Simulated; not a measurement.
Structure from Materials Project entry mp-1073 (possibly hypothetical), not relaxed further.

A run on CaCd: DFT, PBEsol, all-electron LAPW, scalar-relativistic. The input:

```yaml
crystal:
  lattice:
    - [3.80926031, 0.0, 0.0]
    - [0.0, 3.80926031, 0.0]
    - [0.0, 0.0, 3.80926031]
  atoms:
    - { symbol: Ca, position: [0.0, 0.0, 0.0] }
    - { symbol: Cd, position: [0.5, 0.5, 0.5] }
kpoints:
  mp_grid: { grid: [10, 10, 10] }
scf:
  occupations: { method: fermi_dirac, width: 0.05 }
hamiltonian:
  xc: pbesol
  pseudopotentials:
    kind: all_electron
    lapw: { basis_error: 0.0005, muffin_tin_radii: { Ca: 1.847, Cd: 1.847 } }
output:
  forces: true
  stress: true
  eigenvalues: true
```

**Question.** Can this result be used?

**Answer.** No. The program refused the input. The typed spheres overlap: twice 1.847 Å exceeds the shortest distance, 3.299 Å; smaller radii, or none typed, cure it. It says:
```
Error: `kind: all_electron` solves this crystal on LAPW (the input types lapw, or this build lists no dataset of some species for it), and no LAPW basis is found for it: the given muffin-tin radii of Ca and Cd, or the smallest supported ones, add up to 3.694 Å, and 3.299 Å are free between these atoms; give smaller radii, or leave one out; where each species has a listed dataset, leave lapw and dirac_shells out and run without spin–orbit coupling, or set another kind (and leave the keys of all_electron out)
```
 The same cell converged in the base run, which differs by not having this change: all sphere radii typed as 1.847 A.
